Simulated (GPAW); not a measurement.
# NaBi (P4/mmm) in GPAW: equation of state with LDA

Aim: the equation of state of NaBi with LDA.

Everything below comes from runs of GPAW 26.7.0. Logs are shortened: lines on timing, memory, paths and dates and some standing lists are left out, and cuts for length are marked. The log counts tension as positive stress, the text compression.

### Step 1. The crystal as given

It takes space group P4/mmm (No. 123, tetragonal). Conventional cell: a = 3.405 Å, b = 3.405 Å, c = 4.867 Å, α = 90.00°, β = 90.00°, γ = 90.00°. Bi (site symmetry 4/mmm) is surrounded by 4 Bi at 3.41 Å and 8 Na at 3.42 Å. Na (site symmetry 4/mmm) is surrounded by 4 Na at 3.41 Å and 8 Bi at 3.42 Å.

The cell is a database's computed one.

### Step 2. Equation of state, LDA

The input, run.py:

```python
from ase import Atoms
from ase.eos import EquationOfState
from ase.io import Trajectory
from ase.units import GPa
from gpaw import GPAW, PW, setup_paths

setup_paths.insert(0, '.')

atoms = Atoms(['Bi', 'Na'],
              cell=[[3.40520362, 0.0, 0.0],
                    [0.0, 3.40520362, 0.0],
                    [0.0, 0.0, 4.86713862]],
              scaled_positions=[[0.0, 0.0, 0.0],
                                [0.5, 0.5, 0.5]],
              pbc=True)

traj = Trajectory('eos.traj', 'w')
volumes, energies = [], []
for x in [0.94, 0.96, 0.98, 1.0, 1.02, 1.04, 1.06]:
    a = atoms.copy()
    a.set_cell(atoms.cell * x**(1 / 3), scale_atoms=True)
    calc = GPAW(mode=PW(800),
                xc='LDA',
                kpts={'size': (6, 6, 4), 'gamma': True},
                occupations={'name': 'fermi-dirac', 'width': 0.05},
                nbands=20,
                convergence={'density': 1e-05, 'energy': 1e-05},
                maxiter=150,
                txt=f'eos-{x:.2f}.txt')
    a.calc = calc
    energies.append(a.get_potential_energy(force_consistent=True))
    volumes.append(a.get_volume())
    p = -a.get_stress()[:3].mean() / GPa
    calc.write(f'eos-{x:.2f}.gpw')
    traj.write(a)
    print(f'{x:.2f} {volumes[-1]:10.4f} A^3 {energies[-1]:14.6f} eV {p:9.3f} GPa', flush=True)

v0, e0, B = EquationOfState(volumes, energies, eos='birchmurnaghan').fit()
print(f'V0 = {v0:.4f} A^3, E0 = {e0:.6f} eV, B0 = {B / GPa:.2f} GPa')
```

Potentials or basis: PAW data sets generated in the run's folder for this functional, pw.

On the command line:

```sh
gpaw-setup -f LDA Bi Na
OMP_NUM_THREADS=1 python run.py
```

Output:

```text
__  _  _
 | _ |_)|_||  |
 |__||  | ||/\| - 26.7.0

Input parameters:
  mode=PW(ecut=800.0),
  convergence={'density': 1e-05, 'energy': 1e-05},
  kpts=MonkhorstPack(size=(6, 6, 4), gamma=True),
  maxiter=150,
  nbands=20,
  occupations=Occupations(name='fermi-dirac', width=0.05),
  xc=XC(name='LDA')

Diagonalizing LCAO Hamiltonian
Converting LCAO to pw mode
   .-------.
  /|       |
 * |       |
 | |       |
 | |  Na   |
 | |       |
 | .-------.
 |/       /
 Bi------*

Atoms  # Å, Bohr magnetons
|   | symbol |        x |        y |        z |    initial magnetic moments |
|---|--------|----------|----------|----------|-----------------------------|
| 0 |     Bi | 0.000000 | 0.000000 | 0.000000 | ( 0.0000,  0.0000,  0.0000) |
| 1 |     Na | 1.667845 | 1.667845 | 2.383891 | ( 0.0000,  0.0000,  0.0000) |

Unit cell  # Å
| periodic |        x |        y |        z |  lengths |    angles |
|----------|----------|----------|----------|----------|-----------|
|      yes | 3.335690 | 0.000000 | 0.000000 | 3.335690 | 90.000000 |
|      yes | 0.000000 | 3.335690 | 0.000000 | 3.335690 | 90.000000 |
|      yes | 0.000000 | 0.000000 | 4.767781 | 4.767781 | 90.000000 |

Number of symmetries: 16
Symmetry operations  # r_c * U_cc + t_c -> r_c
|    | kind |            matrix            |
|----|------|------------------------------|
|  0 |  E   |  1, 0, 0,  0, 1, 0,  0, 0, 1 |
|  1 |  σ   |  1, 0, 0,  0, 1, 0,  0, 0,-1 |
|  2 |  σ   |  1, 0, 0,  0,-1, 0,  0, 0, 1 |
|  3 |  C2  |  1, 0, 0,  0,-1, 0,  0, 0,-1 |
|  4 |  σ   |  0, 1, 0,  1, 0, 0,  0, 0, 1 |
|  5 |  C2  |  0, 1, 0,  1, 0, 0,  0, 0,-1 |
|  6 |  C4  |  0, 1, 0, -1, 0, 0,  0, 0, 1 |
|  7 |  S4  |  0, 1, 0, -1, 0, 0,  0, 0,-1 |
|  8 |  C4  |  0,-1, 0,  1, 0, 0,  0, 0, 1 |
|  9 |  S4  |  0,-1, 0,  1, 0, 0,  0, 0,-1 |
| 10 |  σ   |  0,-1, 0, -1, 0, 0,  0, 0, 1 |
| 11 |  C2  |  0,-1, 0, -1, 0, 0,  0, 0,-1 |
| 12 |  σ   | -1, 0, 0,  0, 1, 0,  0, 0, 1 |
| 13 |  C2  | -1, 0, 0,  0, 1, 0,  0, 0,-1 |
| 14 |  C2  | -1, 0, 0,  0,-1, 0,  0, 0, 1 |
| 15 |  i   | -1, 0, 0,  0,-1, 0,  0, 0,-1 |

BZ-sampling:
  Number of BZ points: 144
  Number of IBZ points: 30

  Monkhorst-Pack size: [6, 6, 4]
  Monkhorst-Pack shift: [0.08333333333333333, 0.08333333333333333, 0.125]

K-points  # in reciprocal-cell coordinates
|     |                                coordinates |     weight |
|-----|--------------------------------------------|------------|
|   0 | (  0.00000000,   0.00000000,   0.00000000) | 0.00694444 |
|   1 | (  0.00000000,   0.00000000,   0.25000000) | 0.01388889 |
|   2 | (  0.00000000,   0.00000000,   0.50000000) | 0.00694444 |
|   3 | (  0.16666667,   0.00000000,   0.00000000) | 0.02777778 |
|   4 | (  0.16666667,   0.00000000,   0.25000000) | 0.05555556 |
|   5 | (  0.16666667,   0.00000000,   0.50000000) | 0.02777778 |
|   6 | (  0.16666667,   0.16666667,   0.00000000) | 0.02777778 |
|   7 | (  0.16666667,   0.16666667,   0.25000000) | 0.05555556 |
|   8 | (  0.16666667,   0.16666667,   0.50000000) | 0.02777778 |
|   9 | (  0.33333333,   0.00000000,   0.00000000) | 0.02777778 |
| ... |                                            |            |
|  29 | (  0.50000000,   0.50000000,   0.50000000) | 0.00694444 |

Plane wave coefficients: 2744
Cutoff: 800.0 eV

Spin-components: 1 (collinear spins)
Bands:           20
Projectors:      11
Spin-degeneracy: 2
Datatype:        complex128

Parallelization:
  kpt:    1
  domain: 1
  band:   1

Density:
  Valence electrons: 22.0
  Components: 1
  Grid points: [24 24 32]
  Charge: 0.0  # |e|

Potential:
  Grid points: [24 24 32]

species:
  Bi:
    name:    Bismuth
    Z:       83.0
    valence: 15
    core:    68
    charge:  0.0  # [|e|]
    compensation charges:
      type: gauss
      rc: 0.38  # [Å]
      lmax: 2
    cutoffs:
      filter: 2.23  # [Å]
      core: 2.33  # [Å]
    projectors
    | kind |    occ | energy [eV] | rcut [Å] |
    |------|--------|-------------|----------|
    |   6s |  2.000 |     -14.665 |    1.286 |
    |   6p |  3.000 |      -4.777 |    1.275 |
    |   5d | 10.000 |     -27.225 |    1.349 |
    |    s |        |      12.546 |    1.286 |
    |    p |        |      22.434 |    1.275 |
    |    d |        |      -0.013 |    1.349 |

    Using partial waves for Bi as LCAO basis

  Na:
    name:    Sodium
    Z:       11.0
    valence: 7
    core:    4
    charge:  0.0  # [|e|]
    compensation charges:
      type: gauss
      rc: 0.37  # [Å]
      lmax: 2
    cutoffs:
      filter: 2.17  # [Å]
      core: 2.59  # [Å]
    projectors
    | kind |    occ | energy [eV] | rcut [Å] |
    |------|--------|-------------|----------|
    |   3s |  1.000 |      -2.819 |    1.201 |
    |   2p |  6.000 |     -28.826 |    1.217 |
    |   3p |  0.000 |      -0.774 |    1.217 |
    |    s |        |      24.392 |    1.201 |
    |    d |        |       0.000 |    1.238 |

    Using partial waves for Na as LCAO basis

Reference energy: -588937.056219  # eV

eigensolver:
  PPCG
  Converge bands: occupied
  niter=2

density mixing:
  MSR1-Mixer
  Pratt-step length: 0.05
  Maximum mixing coefficient: 0.75
  Old densities: 10
  SVD Regularization: 0.005
  Good broyden scale: 1.0
  Trust region scale: 1.0
  Backstep threshold: 4.0
  History deletion threshold: 6.0
  Fourier metric: weight=20.0, sigma=0.015

occupation numbers:
  Fermi-Dirac:
    width: 0.0500  # eV

poisson solver:
  ecut: 6400.0  # eV

xc functional:
  name: None

convergence criteria:
- Maximum integral of absolute [dens]ity change: 1e-05 electrons / valence electron
- Maximum [total energy] change in last 3 cyles: 1e-05 eV / valence electron
- Maximum integral of absolute [eigenst]ate change: 4e-08 eV^2 / valence electron
maximum number of iterations: 150

SCF iterations
|iter     | |      energy | eigst |  dens |
|---------|-|-------------|-------|-------|
|iter:   1| |   -7.610564 | -0.28 |       |
|iter:   2| |   -7.607135 | -2.83 | -1.59 |
|iter:   3| |   -7.568281 | -3.12 | -1.62 |
|iter:   4| |   -7.570101 | -3.68 | -2.14 |
|iter:   5| |   -7.571158 | -4.15 | -2.58 |
|iter:   6| |   -7.571200 | -5.52 | -3.59 |
|iter:   7| |   -7.571206c| -6.43 | -4.13 |
|iter:   8| |   -7.571206c| -7.15 | -4.74 |
|iter:   9| |   -7.571206c| -8.53c| -5.49c|

Converged in 9 steps
Energy contributions relative to reference atoms: (reference = -588937.056219)

Energy contributions:
  Kinetic:          17.907471
  Coulomb:         -15.857469
  Zero:             -1.399272
  External:          0.000000
  Xc:               -8.218887
  Entropy:          -0.006098
  Spinorbit:         0.000000
  ----------------------------
  Free energy:      -7.574255
  Extrapolated:     -7.571206

dipole moment: (-13.044704, -13.044704, -18.645106)  # |e|*Ang

Fermi level: 4.973
Eigenvalues  # (at kpt = [0.000, 0.000, 0.000])
| band index |      eig [eV] | occ [0-2] |
|------------|---------------|-----------|
|          0 |       -19.662 |     2.000 |
|        ... |               |           |
|          2 |       -19.635 |     2.000 |
|          3 |       -18.121 |     2.000 |
|          4 |       -17.869 |     2.000 |
|          5 |       -17.847 |     2.000 |
|          6 |       -17.783 |     2.000 |
|          7 |       -17.783 |     2.000 |
[... 8 lines left out ...]
|         16 |        16.710 |     0.000 |
|         17 |        17.750 |     0.000 |
|        ... |               |           |
|         19 |        17.815 |     0.000 |

No gap
No difference between direct/indirect transitions

Stress tensor  # eV/Ang^3
|        x |        y |         z |
|----------|----------|-----------|
| 0.002415 | 0.000000 |  0.000000 |
| 0.000000 | 0.002415 |  0.000000 |
| 0.000000 | 0.000000 | -0.006787 |

# Writing to eos-0.94.gpw (mode='')
```

eos-0.96.txt:

```text
SCF iterations
|iter     | |      energy | eigst |  dens |
|---------|-|-------------|-------|-------|
|iter:   1| |   -7.606883 | -0.30 |       |
|iter:   2| |   -7.603677 | -2.83 | -1.59 |
|iter:   3| |   -7.566317 | -3.11 | -1.62 |
|iter:   4| |   -7.568188 | -3.67 | -2.14 |
|iter:   5| |   -7.569235 | -4.16 | -2.58 |
[... 42 lines left out ...]
|         16 |        16.492 |     0.000 |
|         17 |        17.432 |     0.000 |
|        ... |               |           |
|         19 |        17.498 |     0.000 |

No gap
No difference between direct/indirect transitions

Stress tensor  # eV/Ang^3
|        x |        y |         z |
|----------|----------|-----------|
| 0.007444 | 0.000000 |  0.000000 |
| 0.000000 | 0.007444 |  0.000000 |
| 0.000000 | 0.000000 | -0.002767 |

# Writing to eos-0.96.gpw (mode='')
```

It took 3.1 min on 1 thread of Arm Neoverse V1, shared host; peak memory 0.28 GiB.

Results:

* Equilibrium volume: 26.60 Å³/atom (rough: see the caveat)
* Bulk modulus at fixed shape and positions: 37 GPa (rough)

Energy against volume, from the lowest point:
```tsv
volume (Å³/atom)	energy (meV/atom)
26.525	0.00
27.090	0.96
27.654	4.43
28.218	10.12
28.783	17.79
29.347	27.22
29.911	38.21
```

Caveat: the minimum lies near or beyond the end of the volumes run; the cell was scaled at fixed shape and fractional positions, which overstates the stiffness of a crystal with free parameters, most of all of layers and chains; spin-orbit coupling is left out, which moves the levels of the heavy elements.
